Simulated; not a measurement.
Ti3Ni: the effect of target pressure

The system is Ti3Ni.

```xyz
4
Lattice="3.9352 0.0000 0.0000 0.0000 3.9352 0.0000 0.0000 0.0000 3.9352" Properties=species:S:1:pos:R:3 pbc="T T T"
Ni    0.0000    0.0000    0.0000
Ti    1.9676    1.9676    0.0000
Ti    1.9676    0.0000    1.9676
Ti    0.0000    1.9676    1.9676
```

The cell comes from a database or a generator and needn't be the stable form of this composition.

Alike in all runs:

```yaml
Program: an electronic-structure code
Task: relaxation of cell and atoms
Functional: PBEsol
Potentials_or_basis: built-in PAW
Cutoff: "420 eV (not typed: the program's choice for these potentials)"
k_mesh: 7 × 7 × 7
Occupations: fermi-dirac, width 0.05 eV
Spin: collinear spin, ferromagnetic start
Starting_moments: "[1.0, 1.0, 1.0, 1.0] μB"
```

Each run relaxes the cell or the atoms first.

| target pressure | relaxed volume (Å³/atom) |
| --- | --- |
| 0 GPa | ? |
| 2 GPa | 14.44 |
| 5 GPa | 14.16 |
| 10 GPa | 13.74 |
| 20 GPa | 13.04 |
| 30 GPa | 12.48 |

Task: What does the run with target pressure 0 GPa give?

Result: Relaxed volume 14.64 Å³/atom.

Worked out: In Murnaghan's law V^(-B') rises as a straight line in P. The other rows fit best with B' = 3.5, V0 = 14.64 Å³/atom and B0 = 140 GPa, which gives 14.64 Å³/atom at 0 GPa, against the run's 14.64.

Caveats: the plane-wave basis is chosen anew once the cell has moved, so the energies of steps on either side of that aren't comparable; the PAW data sets come from PBE, with cores solved anew for the run's functional, which leaves a small shift of forces and pressure; the starting moments weren't kept; the volume moved by over 15 % (some runs).

Run times: 6 timed runs behind this (PBEsol cell relaxation; inputs of 4 atoms) took 19 to 38 s of wall time each (median 21 s), on 2 threads of Intel Xeon Platinum 8375C (Ice Lake). Launch command: `dft run input.yaml --threads 2 --pin off --max-ram 5632MiB --backend cpu --events-out ev --progress --plain --runs-dir out`. The hosts were shared, so the times are rough. The program was a development build.
